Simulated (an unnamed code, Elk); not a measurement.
## Convergence of Pd

```xyz
1
Lattice="0.0000 1.9449 1.9449 1.9449 0.0000 1.9449 1.9449 1.9449 0.0000" Properties=species:S:1:pos:R:3 pbc="T T T"
Pd    0.0000    0.0000    0.0000
```

The cell comes from COD entry 9008478, which wasn't checked; take it as a given geometry.

Spin polarisation is left out, and whether a magnetic state lies lower isn't shown here.

Sphere radii of the base run: Pd 2.39 bohr.

All numbers below come from DFT, PBE, all-electron APW+lo, Dirac cores, scalar-relativistic bands in Elk 11.2.3 with local patches.

Sampling and basis: a Γ-centred 14×14×14 k mesh, Fermi–Dirac smearing of 0.0816 eV, R·Kmax = 8 on the mean sphere radius, lmax = 10, no spin polarisation; the unnamed code's LAPW agrees with Elk's plain run of this crystal in finding no gap (where the two part, Elk's levels and gaps are left out). One setting is then changed at a time. Where lmaxapw falls under 7, lmaxo is cut to it too; an energy that falls with a smaller angular cutoff is a truncation error, not a better state.

```
  lmaxapw  free energy less the base's (meV/atom)  Pd 1s below the Fermi level (eV)  charge in the sphere of Pd (e)  loops  basis size at Γ
10 (base)                                     0.0                          24152.14                          44.553     18               77
        4                                    -497                          24152.15                          44.542     18               77
        5                                    -147                          24152.13                          44.551     18               77
        6                                   -55.0                          24152.14                          44.555     18               77
        8                                   -10.1                          24152.14                          44.553     18               77
       12                                     0.6                          24152.14                          44.553     18               77
```

Wall-clock times: unnamed code, 23 s, on one thread of Arm Neoverse N1 or Arm Neoverse V2 (where recorded). Some hosts were shared, so the times are rough. The unnamed code was a development build.
